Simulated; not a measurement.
Calculated O-17 NMR of the central transition for SiO2

Cell: a Materials Project structure (computed, not necessarily an observed phase), ions relaxed with PBE at fixed cell.

```xyz
18
Lattice="6.2459 3.6061 2.3709 -6.2459 3.6061 2.3709 0.0000 -7.2121 2.3709" Properties=species:S:1:pos:R:3 pbc="T T T"
Si   -3.2187   -3.3770    4.4484
Si   -1.3152    4.4759    4.4484
Si    3.2187    3.3770    2.6641
Si    1.3152   -4.4759    2.6641
Si    4.5339   -1.0990    4.4484
Si   -4.5339    1.0990    2.6641
O     1.9274   -4.2880    4.1555
O     4.2464    2.1338    2.8374
O    -2.7498   -3.8132    2.9570
O    -1.9274    4.2880    2.9570
O     3.9711   -2.6106    4.2751
O     0.2753    4.7444    4.2751
O    -0.2753   -4.7444    2.8374
O    -4.2464   -2.1338    4.2751
O    -3.9711    2.6106    2.8374
O     4.6772   -0.4748    2.9570
O    -4.6772    0.4748    4.1555
O     2.7498    3.8132    4.1555
```

Atoms are numbered from 1 in the order listed; like atoms form one site, named after its first atom.

Computed with an electronic-structure code: DFT, PBE, plane waves and PAW, scalar-relativistic, 420 eV cutoff, Γ-centred 4×4×4 k-points, Fermi–Dirac smearing 0.02 eV.

O-17 has I = 5/2 and Q = -25.58 mb (Pyykkö 2018); at 16.4 T its Larmor frequency is ν₀ = 94.7 MHz. Only the quadrupole interaction is simulated: positions count from each site's isotropic chemical shift, and J coupling is left out, as are shift anisotropy and dipolar coupling, which fast spinning averages.

Problem. Give C_Q, η, the quadrupolar product P_Q = |C_Q|(1 + η²/3)^½, the second-order isotropic shift and the breadth of the pattern (fast magic-angle spinning) for each O site.

Solution. 

```csv
site,first shell,C_Q (MHz),η,P_Q (MHz),δ_QIS (ppm),breadth (kHz)
O7,"2 Si at 1.62–1.63 Å, angle 146°",-5.97,0.17,6.00,-24.0,5.11
O8,"2 Si at 1.62–1.63 Å, angle 144°",-5.89,0.22,5.94,-23.6,5.07
```

δ_QIS = −(ν_Q²/30ν₀²)[I(I+1) − 3/4](1 + η²/3) × 10⁶ ppm with ν_Q = 3|C_Q|/[2I(2I−1)]; it falls as 1/B₀² in ppm, and the breadth as 1/B₀ in kHz.

At O7 and O8 V_zz runs parallel to the line that joins its two neighbours (within 1°) in each case.

Cost: the run behind this (18 atoms in its input) took 40 s of wall time on one thread of Intel Xeon 6975P-C (Granite Rapids). Command: `dft run input.yaml --threads 1 --pin off --max-ram 2560MiB --backend cpu --events-out ev --progress --plain --runs-dir out`. The host was shared, and the program was a development build.
